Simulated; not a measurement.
## AlIr under changes of volume

One of the cells (13.427 Å³/atom); the others are scaled copies at fixed shape and fractional positions:

```
Ir Al
1.0
     2.99455    0.00000    0.00000
     0.00000    2.99455    0.00000
     0.00000    0.00000    2.99455
Ir Al
1 1
Cartesian
  1.4973 1.4973 1.4973
  0.0000 0.0000 0.0000
```

The cell comes from a database or a generator and needn't be the stable form of this composition.

| Quantity | Value |
| --- | --- |
| Program | unnamed code |
| Functional | LDA |
| Potentials or basis | built-in PAW |
| Cutoff | 420 eV (not typed: the program's choice for these potentials) |
| k mesh | 9 × 9 × 9 |
| Occupations | fermi-dirac, width 0.05 eV |
| Spin | no spin polarisation |

```csv
volume (Å³/atom),energy over the lowest point (meV/atom),pressure (GPa)
12.621,13.32,10.0
12.890,1.82,3.9
13.158,0.00,-1.5
13.427,6.81,-6.4
13.695,21.30,-10.7
13.964,?,?
14.232,70.09,-18.0
```

**Question.** What does the run at 13.964 Å³/atom give?

**Answer.** Energy over the lowest point 42.64 meV/atom; pressure -14.6 GPa.

Worked out: A Birch-Murnaghan fit of order 3 (a polynomial in V^(-2/3)) to the other rows has its minimum at 13.08 Å³/atom with B0 = V·E''(V) = 259 GPa and B' = 4.6. It gives 42.68 meV/atom at 13.964 Å³/atom, against the run's 42.64, and -dE/dV = -14.6 GPa, against -14.6.

Energies are extrapolated to zero smearing.

Caveats: the PAW data sets come from PBE, with cores solved anew for the run's functional, which leaves a small shift of forces and pressure.

Cost: 7 timed runs behind this (LDA single point; inputs of 2 atoms) took 0.95 to 1.1 s of wall time each (median 1 s), on one thread of Intel Xeon at 2.3 GHz. Launch command: `dft run input.yaml --threads 1 --pin off --max-ram 3584MiB --backend cpu --events-out ev --progress --plain --runs-dir out`. The hosts were shared with other jobs. The program was a development build.
